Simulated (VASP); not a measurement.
Crystal: LiHg.

```
Hg Li
1.0
     3.28700    0.00000    0.00000
     0.00000    3.28700    0.00000
     0.00000    0.00000    3.28700
Hg Li
1 1
Cartesian
  1.6435 1.6435 1.6435
  0.0000 0.0000 0.0000
```

| Quantity | Value |
| --- | --- |
| Program | VASP 6.6.1 |
| Task | relaxation of cell and atoms |
| Functional | PBE |
| Potentials or basis | VASP PAW PBE potentials, release 64 (Hg, Li_sv) |
| Cutoff | 600 eV |
| k mesh | 8 × 8 × 8 |
| Occupations | fermi-dirac, width 0.05 eV |
| Spin | no spin polarisation |

At the start: pressure 2.1 GPa; volume 17.76 Å³/atom.

Task: Where does the relaxation end?

Result: Over 3 steps the energy falls by 6.9 meV/atom and the volume is 18.84 Å³/atom (+6.1 %); space group Pm-3m (No. 221, to 0.05 Å).

The path:
```
step  energy change (eV)  largest force (eV/Å)  pressure (GPa)  volume (Å³)
   1              0.0000                0.0000            2.07        35.51
   2             -0.0110                0.0000            0.89        36.71
   3             -0.0137                0.0000            0.01        37.69
```

Final structure:
```
CELL_PARAMETERS angstrom
3.35276 0.00000 0.00000
0.00000 3.35276 0.00000
0.00000 0.00000 3.35276
ATOMIC_POSITIONS crystal
Hg 0.50000 0.50000 0.50000
Li 0.00000 0.00000 0.00000
```

Caveat: the cutoff is under 1.25 times the usual one of these potentials, so pressure, stress and relaxed cells hold a basis-set (Pulay) error.

The PBE cell relaxation behind this (2 atoms in its input) took 28 s of wall time on one MPI rank of Intel Xeon Platinum 8488C (Sapphire Rapids). Command: `mpirun -np 1 vasp_std > vasp.out`. The host was shared with other jobs.
